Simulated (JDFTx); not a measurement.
# HgS (Fm-3m) in JDFTx: a series of runs

The runs below take HgS through band structure, equation of state, with PBE, LDA.

All numbers are computed with JDFTx 1.7.0 (patched build); they aren't measurements. Logs are shortened: lines on timing, memory, paths and dates and some standing lists are left out, and cuts for length are marked. The log counts tension as positive stress, the text compression.

## (1) The structure

The structure is cubic, space group Fm-3m (No. 225). The conventional cell has a = 5.582 Å, b = 5.582 Å, c = 5.582 Å, α = 90.00°, β = 90.00°, γ = 90.00°. Hg (site symmetry m-3m) is surrounded by 6 S at 2.79 Å. S (site symmetry m-3m) has 6 Hg at 2.79 Å as nearest neighbours.

Measurements of this composition are mostly on another form, of space group No. 152.

## (2) Band structure, PBE, spin-orbit coupling, no magnetisation

bands.in

```
lattice \
    0.0000000000     5.2737815282     5.2737815282 \
    5.2737815282     0.0000000000     5.2737815282 \
    5.2737815282     5.2737815282     0.0000000000
coords-type Lattice
ion Hg     0.0000000000     0.0000000000     0.0000000000 1
ion S      0.5000000000     0.5000000000     0.5000000000 1

ion-species pseudo/Hg.upf
ion-species pseudo/S.upf
elec-cutoff 33 264
elec-ex-corr gga-PBE
elec-smearing Fermi 0.0018374661
elec-n-bands 40
spintype spin-orbit
electronic-minimize nIterations 30 energyDiffThreshold 1e-06
davidson-band-ratio 1.3
forces-output-coords Cartesian
include path.kpoints
symmetries none
fix-electron-density run.$VAR

dump-name bands.$VAR
dump End Ecomponents EigStats BandEigs Kpoints Forces
```

path.kpoints

```
kpoint +0.0000000000 +0.0000000000 +0.0000000000 0.020000000000
kpoint +0.0714285714 +0.0000000000 +0.0714285714 0.020000000000
kpoint +0.1428571429 +0.0000000000 +0.1428571429 0.020000000000
kpoint +0.2142857143 +0.0000000000 +0.2142857143 0.020000000000
kpoint +0.2857142857 +0.0000000000 +0.2857142857 0.020000000000
kpoint +0.3571428571 +0.0000000000 +0.3571428571 0.020000000000
kpoint +0.4285714286 +0.0000000000 +0.4285714286 0.020000000000
kpoint +0.5000000000 +0.0000000000 +0.5000000000 0.020000000000
kpoint +0.5000000000 +0.0833333333 +0.5833333333 0.020000000000
kpoint +0.5000000000 +0.1666666667 +0.6666666667 0.020000000000
kpoint +0.5000000000 +0.2500000000 +0.7500000000 0.020000000000
kpoint +0.4375000000 +0.3125000000 +0.7500000000 0.020000000000
kpoint +0.3750000000 +0.3750000000 +0.7500000000 0.020000000000
kpoint +0.3281250000 +0.3281250000 +0.6562500000 0.020000000000
kpoint +0.2812500000 +0.2812500000 +0.5625000000 0.020000000000
kpoint +0.2343750000 +0.2343750000 +0.4687500000 0.020000000000
kpoint +0.1875000000 +0.1875000000 +0.3750000000 0.020000000000
kpoint +0.1406250000 +0.1406250000 +0.2812500000 0.020000000000
kpoint +0.0937500000 +0.0937500000 +0.1875000000 0.020000000000
kpoint +0.0468750000 +0.0468750000 +0.0937500000 0.020000000000
kpoint +0.0000000000 +0.0000000000 +0.0000000000 0.020000000000
kpoint +0.0833333333 +0.0833333333 +0.0833333333 0.020000000000
kpoint +0.1666666667 +0.1666666667 +0.1666666667 0.020000000000
kpoint +0.2500000000 +0.2500000000 +0.2500000000 0.020000000000
kpoint +0.3333333333 +0.3333333333 +0.3333333333 0.020000000000
kpoint +0.4166666667 +0.4166666667 +0.4166666667 0.020000000000
kpoint +0.5000000000 +0.5000000000 +0.5000000000 0.020000000000
kpoint +0.5250000000 +0.4500000000 +0.5250000000 0.020000000000
kpoint +0.5500000000 +0.4000000000 +0.5500000000 0.020000000000
kpoint +0.5750000000 +0.3500000000 +0.5750000000 0.020000000000
kpoint +0.6000000000 +0.3000000000 +0.6000000000 0.020000000000
kpoint +0.6250000000 +0.2500000000 +0.6250000000 0.020000000000
kpoint +0.5625000000 +0.2500000000 +0.6875000000 0.020000000000
kpoint +0.5000000000 +0.2500000000 +0.7500000000 0.020000000000
kpoint +0.5000000000 +0.2916666667 +0.7083333333 0.020000000000
kpoint +0.5000000000 +0.3333333333 +0.6666666667 0.020000000000
kpoint +0.5000000000 +0.3750000000 +0.6250000000 0.020000000000
kpoint +0.5000000000 +0.4166666667 +0.5833333333 0.020000000000
kpoint +0.5000000000 +0.4583333333 +0.5416666667 0.020000000000
kpoint +0.5000000000 +0.5000000000 +0.5000000000 0.020000000000
kpoint +0.4791666667 +0.4791666667 +0.5416666667 0.020000000000
kpoint +0.4583333333 +0.4583333333 +0.5833333333 0.020000000000
kpoint +0.4375000000 +0.4375000000 +0.6250000000 0.020000000000
kpoint +0.4166666667 +0.4166666667 +0.6666666667 0.020000000000
kpoint +0.3958333333 +0.3958333333 +0.7083333333 0.020000000000
kpoint +0.3750000000 +0.3750000000 +0.7500000000 0.020000000000
kpoint +0.6250000000 +0.2500000000 +0.6250000000 0.020000000000
kpoint +0.5833333333 +0.1666666667 +0.5833333333 0.020000000000
kpoint +0.5416666667 +0.0833333333 +0.5416666667 0.020000000000
kpoint +0.5000000000 +0.0000000000 +0.5000000000 0.020000000000
```

Potentials or basis: PseudoDojo-FR-PBE-0.4-standard.

Started as:

```console
> jdftx -c 1 -i bands.in -o bands.out
```

Log:

```text
*************** JDFTx 1.7.0 (patched build) ***************

Input parsed successfully to the following command list (including defaults):
[... the input with its defaults ...]

---------- Initializing the Grid ----------
R =
[            0      5.27378      5.27378  ]
[      5.27378            0      5.27378  ]
[      5.27378      5.27378            0  ]
unit cell volume = 293.357
G =
[    -0.5957     0.5957     0.5957  ]
[     0.5957    -0.5957     0.5957  ]
[     0.5957     0.5957    -0.5957  ]
Minimum fftbox size, Smin = [  56  56  56  ]
Chosen fftbox size, S = [  56  56  56  ]

---------- Initializing tighter grid for wavefunction operations ----------
R =
[            0      5.27378      5.27378  ]
[      5.27378            0      5.27378  ]
[      5.27378      5.27378            0  ]
unit cell volume = 293.357
G =
[    -0.5957     0.5957     0.5957  ]
[     0.5957    -0.5957     0.5957  ]
[     0.5957     0.5957    -0.5957  ]
Minimum fftbox size, Smin = [  40  40  40  ]
Chosen fftbox size, S = [  40  40  40  ]

---------- Exchange Correlation functional ----------
Initalized PBE GGA exchange.
Initalized PBE GGA correlation.

---------- Setting up pseudopotentials ----------
Width of ionic core gaussian charges (only for fluid interactions / plotting) set to 0

Reading pseudopotential file 'pseudo/Hg.upf':
  'Hg' pseudopotential, 'PBE' functional
  Generated using ONCVPSP code by D. R. Hamann
  20 valence electrons, 6 orbitals, 12 projectors, 1001 radial grid points, with lMax = 3
    5S    l: 0   occupation:  2.0   eigenvalue: -4.332157
    5P    l: 1   occupation:  4.0   eigenvalue: -2.264053
    5P    l: 1   occupation:  2.0   eigenvalue: -2.935356
    5D    l: 2   occupation:  6.0   eigenvalue: -0.336635
    5D    l: 2   occupation:  4.0   eigenvalue: -0.404060
    6S    l: 0   occupation:  2.0   eigenvalue: -0.250968
  Core radius for overlap checks: 1.57 bohrs.

Reading pseudopotential file 'pseudo/S.upf':
  'S' pseudopotential, 'PBE' functional
  Generated using ONCVPSP code by D. R. Hamann
  6 valence electrons, 3 orbitals, 10 projectors, 1001 radial grid points, with lMax = 2
    3S    l: 0   occupation:  2.0   eigenvalue: -0.634128
    3P    l: 1   occupation:  2.7   eigenvalue: -0.256527
    3P    l: 1   occupation:  1.3   eigenvalue: -0.259604
  Core radius for overlap checks: 1.58 bohrs.

Initialized 2 species with 2 total atoms.

Folded 50 k-points by 1x1x1 to 50 k-points.

---------- Setting up k-points, bands, fillings ----------
No reducable k-points.
Computing the number of bands and number of electrons
Calculating initial fillings.
nElectrons:  26.000000   nBands: 40   nStates: 50

----- Setting up reduced wavefunction bases (one per k-point) -----
average nbasis = 2654.900 , ideal nbasis = 2656.203

---------- Setting up ewald sum ----------
Optimum gaussian width for ewald sums = 2.395260 bohr.
Real space sum over 1331 unit cells with max indices [  5  5  5  ]
Reciprocal space sum over 2197 terms with max indices [  6  6  6  ]

---------- Allocating electronic variables ----------
Reading n from file 'run.n' ... done
Initializing wave functions:  linear combination of atomic orbitals
Note: number of bands (40) exceeds available atomic orbitals (28)

----------- Band structure minimization -------------
Minimization will be done independently for each quantum number.

---- Minimization of quantum number:     0  [ +0.0000000 +0.0000000 +0.0000000 ]  0.020000000 ----
BandDavidson: Iter:   0  Eband: -0.083007744841011
BandDavidson: Iter:   1  Eband: -0.120960000481256  dEband: -3.795226e-02
BandDavidson: Iter:   2  Eband: -0.127745158126668  dEband: -6.785158e-03
BandDavidson: Iter:   3  Eband: -0.129452684007209  dEband: -1.707526e-03
[... 744 lines of inner loops ...]
BandDavidson: Iter:  12  Eband: -0.129632179877743  dEband: -1.422623e-06
BandDavidson: Iter:  13  Eband: -0.129632836328680  dEband: -6.564509e-07
BandDavidson: Converged (dEband<1.000000e-06)
	FillingsUpdate:  mu: +0.376317096  nElectrons: 26.000000
WARNING: these k-points are no uniform mesh, so that mu and the fillings of partly filled bands are only those of these points: take mu from the calculation that made the density or potential.

Dumping 'bands.eigStats' ...
	eMin: -3.811233 at state 20 ( [ +0.000000 +0.000000 +0.000000 ] spin 0 )
	HOMO: +0.374066 at state 47 ( [ -0.416667 +0.166667 -0.416667 ] spin 0 )
	mu  : +0.376317
	LUMO: +0.376372 at state 16 ( [ +0.187500 +0.187500 +0.375000 ] spin 0 )
	eMax: +0.924041 at state 13 ( [ +0.328125 +0.328125 -0.343750 ] spin 0 )
	HOMO-LUMO gap: +0.002306
	Optical gap  : +0.007743 at state 40 ( [ +0.479167 +0.479167 -0.458333 ] spin 0 )
Done!
[note: mu, HOMO and LUMO in a band run belong to the points of the path alone and aren't those of the crystal]
```

Run time: 43 s. Hardware: 1 thread of AMD EPYC 9R45 (Zen 5), shared host; peak memory 0.26 GiB.

Results:

| Property | Result |
| --- | --- |
| Band gap along the path | none (metal or under the smearing width) |

Levels at the corners of the path, in eV from the Fermi level:
```tsv
point	band 22	band 23	band 24	band 25	band 26	band 27	band 28	band 29	band 30	band 31
Γ	-1.44	-1.20	-1.20	-1.20	-1.20	-0.91	-0.91	9.13	9.13	9.45
X	-4.37	-2.61	-2.61	-2.37	-2.37	-1.64	-1.64	6.70	6.70	8.70
W	-3.58	-3.29	-3.29	-3.16	-3.16	2.13	2.13	6.04	6.04	7.34
K	-3.98	-3.60	-3.60	-1.49	-1.49	0.79	0.79	6.27	6.27	7.78
Γ	-1.44	-1.20	-1.20	-1.20	-1.20	-0.91	-0.91	9.13	9.13	9.45
L	-4.57	0.06	0.06	0.16	0.16	2.99	2.99	4.69	4.69	5.13
U	-3.98	-3.60	-3.60	-1.49	-1.49	0.79	0.79	6.27	6.27	7.78
W	-3.58	-3.29	-3.29	-3.16	-3.16	2.13	2.13	6.04	6.04	7.34
L	-4.57	0.06	0.06	0.16	0.16	2.99	2.99	4.69	4.69	5.13
K	-3.98	-3.60	-3.60	-1.49	-1.49	0.79	0.79	6.27	6.27	7.78
U	-3.98	-3.60	-3.60	-1.49	-1.49	0.79	0.79	6.27	6.27	7.78
X	-4.37	-2.61	-2.61	-2.37	-2.37	-1.64	-1.64	6.70	6.70	8.70
```

## (3) Equation of state, LDA, 20.43 Å³/atom (volume scaled by 0.94)

HgS.in

```
lattice \
    0.0000000000     2.7337946267     2.7337946267 \
    2.7337946267     0.0000000000     2.7337946267 \
    2.7337946267     2.7337946267     0.0000000000
latt-scale 1.889726124626 1.889726124626 1.889726124626
coords-type Lattice
ion Hg     0.0000000000     0.0000000000     0.0000000000 1
ion S      0.5000000000     0.5000000000     0.5000000000 1

ion-species pseudo/Hg.upf
ion-species pseudo/S.upf
elec-cutoff 30 240
elec-ex-corr lda-PW
kpoint-folding 8 8 8
elec-smearing Fermi 0.0018374661
elec-n-bands 19
electronic-SCF nIterations 100 energyDiffThreshold 1e-09
electronic-minimize nIterations 30 energyDiffThreshold 1e-7
forces-output-coords Cartesian

dump-name run.$VAR
dump End Ecomponents EigStats BandEigs Kpoints Forces Stress
```

Potentials or basis: PseudoDojo-SR-LDA-0.4.1-standard.

Started as:

```console
> jdftx -c 1 -i HgS.in -o HgS.out
```

Run time: 23 s. Hardware: 1 thread of AMD EPYC 9R45 (Zen 5), shared host; peak memory 0.11 GiB.

Results (log left out):

* Free energy: -4537.3753 eV
* Pressure: -3.5 GPa
* Band gap on the k mesh: none (metal or under the smearing width)
* Loewdin charges: Hg +1.01; S -0.82 e

## (4) Equation of state, LDA, 20.87 Å³/atom (volume scaled by 0.96)

HgS.in, as its differences from that of step 3:

```diff
@@ -1,5 +1,5 @@
 lattice \
-    0.0000000000     2.7337946267     2.7337946267 \
-    2.7337946267     0.0000000000     2.7337946267 \
-    2.7337946267     2.7337946267     0.0000000000
+    0.0000000000     2.7530473358     2.7530473358 \
+    2.7530473358     0.0000000000     2.7530473358 \
+    2.7530473358     2.7530473358     0.0000000000
 latt-scale 1.889726124626 1.889726124626 1.889726124626
```

Started as:

```console
> jdftx -c 1 -i HgS.in -o HgS.out
```

Wall time 23 s (1 thread of AMD EPYC 9R45 (Zen 5), shared host); peak memory 0.11 GiB.

Results (log left out):

```yaml
Free_energy: -4537.3530 eV
Pressure: -5.0 GPa
Band_gap_on_the_k_mesh: none (metal or under the smearing width)
Loewdin_charges: Hg +1.00; S -0.82 e
```

## (5) Equation of state, LDA, 21.30 Å³/atom (volume scaled by 0.98)

HgS.in, as its differences from that of step 4:

```diff
@@ -1,5 +1,5 @@
 lattice \
-    0.0000000000     2.7530473358     2.7530473358 \
-    2.7530473358     0.0000000000     2.7530473358 \
-    2.7530473358     2.7530473358     0.0000000000
+    0.0000000000     2.7720344692     2.7720344692 \
+    2.7720344692     0.0000000000     2.7720344692 \
+    2.7720344692     2.7720344692     0.0000000000
 latt-scale 1.889726124626 1.889726124626 1.889726124626
```

Started as:

```console
> jdftx -c 1 -i HgS.in -o HgS.out
```

Wall time 24 s (1 thread of AMD EPYC 9R45 (Zen 5), shared host); peak memory 0.11 GiB.

It converged, with:

```yaml
Free_energy: -4537.3232 eV
Pressure: -6.3 GPa
Band_gap_on_the_k_mesh: none (metal or under the smearing width)
Loewdin_charges: Hg +0.99; S -0.81 e
```

## (6) Equation of state, LDA, 21.74 Å³/atom

HgS.in, as its differences from that of step 5:

```diff
@@ -1,5 +1,5 @@
 lattice \
-    0.0000000000     2.7720344692     2.7720344692 \
-    2.7720344692     0.0000000000     2.7720344692 \
-    2.7720344692     2.7720344692     0.0000000000
+    0.0000000000     2.7907650000     2.7907650000 \
+    2.7907650000     0.0000000000     2.7907650000 \
+    2.7907650000     2.7907650000     0.0000000000
 latt-scale 1.889726124626 1.889726124626 1.889726124626
```

Potentials or basis: PseudoDojo-SR-LDA-0.4.1-standard.

Started as:

```console
> jdftx -c 1 -i HgS.in -o HgS.out
```

It took 23 s on 1 thread of AMD EPYC 9R45 (Zen 5), shared host; peak memory 0.12 GiB.

Results (log left out):

| Item | Value |
| --- | --- |
| Free energy | -4537.2869 eV |
| Pressure | -7.4 GPa |
| Band gap on the k mesh | none (metal or under the smearing width) |
| Loewdin charges | Hg +0.98; S -0.81 e |

## (7) Equation of state, LDA, 22.17 Å³/atom (volume scaled by 1.02)

HgS.in, as its differences from that of step 6:

```diff
@@ -1,5 +1,5 @@
 lattice \
-    0.0000000000     2.7907650000     2.7907650000 \
-    2.7907650000     0.0000000000     2.7907650000 \
-    2.7907650000     2.7907650000     0.0000000000
+    0.0000000000     2.8092474260     2.8092474260 \
+    2.8092474260     0.0000000000     2.8092474260 \
+    2.8092474260     2.8092474260     0.0000000000
 latt-scale 1.889726124626 1.889726124626 1.889726124626
```

Started as:

```console
> jdftx -c 1 -i HgS.in -o HgS.out
```

Wall time 25 s (1 thread of AMD EPYC 9R45 (Zen 5), shared host); peak memory 0.11 GiB.

Results (log left out):

```
Free energy            : -4537.2448 eV
Pressure               : -8.4 GPa
Band gap on the k mesh : none (metal or under the smearing width)
Loewdin charges        : Hg +0.98; S -0.80 e
```

## (8) Equation of state, LDA, 22.60 Å³/atom (volume scaled by 1.04)

HgS.in, as its differences from that of step 7:

```diff
@@ -1,5 +1,5 @@
 lattice \
-    0.0000000000     2.8092474260     2.8092474260 \
-    2.8092474260     0.0000000000     2.8092474260 \
-    2.8092474260     2.8092474260     0.0000000000
+    0.0000000000     2.8274898036     2.8274898036 \
+    2.8274898036     0.0000000000     2.8274898036 \
+    2.8274898036     2.8274898036     0.0000000000
 latt-scale 1.889726124626 1.889726124626 1.889726124626
```

Started as:

```console
> jdftx -c 1 -i HgS.in -o HgS.out
```

It took 26 s on 1 thread of AMD EPYC 9R45 (Zen 5), shared host; peak memory 0.12 GiB.

It converged, with:

```yaml
Free_energy: -4537.1978 eV
Pressure: -9.2 GPa
Band_gap_on_the_k_mesh: none (metal or under the smearing width)
Loewdin_charges: Hg +0.97; S -0.79 e
```

## (9) Equation of state, LDA, 23.04 Å³/atom (volume scaled by 1.06)

HgS.in, as its differences from that of step 8:

```diff
@@ -1,5 +1,5 @@
 lattice \
-    0.0000000000     2.8274898036     2.8274898036 \
-    2.8274898036     0.0000000000     2.8274898036 \
-    2.8274898036     2.8274898036     0.0000000000
+    0.0000000000     2.8454997784     2.8454997784 \
+    2.8454997784     0.0000000000     2.8454997784 \
+    2.8454997784     2.8454997784     0.0000000000
 latt-scale 1.889726124626 1.889726124626 1.889726124626
```

Potentials or basis: PseudoDojo-SR-LDA-0.4.1-standard.

Started as:

```console
> jdftx -c 1 -i HgS.in -o HgS.out
```

Wall time 29 s (1 thread of AMD EPYC 9R45 (Zen 5), shared host); peak memory 0.12 GiB.

The run converged. Its results:

| Item | Value |
| --- | --- |
| Free energy | -4537.1465 eV |
| Pressure | -9.9 GPa |
| Band gap on the k mesh | none (metal or under the smearing width) |
| Loewdin charges | Hg +0.96; S -0.79 e |

## (10) Equation of state, LDA

Potentials or basis: PseudoDojo-SR-LDA-0.4.1-standard.

No new run: the results of the series are fitted here.

Results:

| Item | Value |
| --- | --- |
| Equilibrium volume | 19.63 Å³/atom (rough: see the caveat) |
| Bulk modulus | 92 GPa (rough) |

Energy against volume, from the lowest point:
```
volume (Å³/atom)  energy (meV/atom)
          20.431               0.00
          20.866              11.14
          21.301              26.02
          21.736              44.19
          22.170              65.22
          22.605              88.72
          23.040             114.36
```

Caveat: the minimum lies near or beyond the end of the volumes run. Spin-orbit coupling is left out, which matters for the levels of Hg.
